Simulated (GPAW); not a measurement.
The system is ZnO (zincite).

```
CELL_PARAMETERS angstrom
3.24931 0.00000 0.00000
-1.62465 2.81398 0.00000
0.00000 0.00000 5.20571
ATOMIC_POSITIONS crystal
Zn 0.66667 0.33333 0.00000
Zn 0.33333 0.66667 0.50000
O 0.33333 0.66667 0.87901
O 0.66667 0.33333 0.37901
```

| Item | Value |
| --- | --- |
| Program | GPAW 26.7.0 |
| Task | relaxation of cell and atoms |
| Functional | BP86 |
| Potentials or basis | PAW data sets generated in the run's folder for this functional |
| Cutoff | 800 eV |
| Basis | pw |
| k mesh | 6 × 6 × 3 |
| Occupations | fermi-dirac, width 0.05 eV |
| Spin | no spin polarisation |

At the start: pressure 3.6 GPa; volume 11.90 Å³/atom.

Problem. Where does the relaxation end?

Solution. Over 6 steps the energy falls by 3.9 meV/atom and the volume is 12.22 Å³/atom (+2.7 %); space group P6_3mc (No. 186, to 0.05 Å).

Step by step:
```
step  energy change (eV)  largest force (eV/Å)  pressure (GPa)  volume (Å³)
   1              0.0000                0.0666            3.55        47.60
   2             -0.0032                0.0486            3.13        47.73
   3             -0.0147                0.0442            0.40        48.67
   4             -0.0150                0.0425            0.17        48.76
   5             -0.0153                0.0287           -0.07        48.85
   6             -0.0154                0.0109           -0.13        48.87
```

Final structure:
```
Zn O
1.0
     3.27356    0.00000    0.00000
    -1.63678    2.83499    0.00000
     0.00000    0.00000    5.26593
Zn O
2 2
Cartesian
  1.6368 0.9450 -0.0032
  0.0000 1.8900 2.6298
  0.0000 1.8900 4.6320
  1.6368 0.9450 1.9990
```

Caveat: the k mesh is coarse; the real-space grid changes only in steps as the cell moves.

The BP86 cell relaxation behind this (4 atoms in its input) took 2.1 min on one thread of Intel Xeon Platinum 8488C (Sapphire Rapids). The host was shared, so the time is rough.
